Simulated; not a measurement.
ScAg4: equation of state with PBE

ScAg4:

```xyz
5
Lattice="-3.2870 3.2870 2.0343 3.2870 -3.2870 2.0343 3.2870 3.2870 -2.0343" Properties=species:S:1:pos:R:3 pbc="T T T"
Ag    2.6296    1.3148    0.0000
Ag    1.9722   -0.6574    2.0343
Ag    0.6574    1.9722    2.0343
Ag    1.3148    3.9444    0.0000
Sc    0.0000    0.0000    0.0000
```

```yaml
Program: an electronic-structure code
Task: equation of state
Functional: PBE
Potentials_or_basis: built-in PAW
Cutoff: 420 eV
Density_cutoff: 1680 eV
k_mesh: 8 × 8 × 8
Occupations: fermi-dirac, width 0.05 eV
Spin: no spin polarisation
```

```yaml
Equilibrium_volume: 18.25 Å³/atom
Bulk_modulus_at_fixed_shape_and_positions: 92 GPa
Pressure_derivative_of_the_bulk_modulus: 5.3
```

Energy against volume, from the lowest point:
```
volume (Å³/atom)  energy (meV/atom)
          16.528              57.12
          16.880              34.56
          17.232              18.24
          17.583               7.44
          17.935               1.55
          18.287               0.00
          18.638               2.29
```

All runs of the series together: 44 s on 2 threads of Arm Neoverse V2, on a shared host.

Caveat: the cell was scaled at fixed shape and fractional positions, which overstates the stiffness of a crystal with free parameters, most of all of layers and chains.
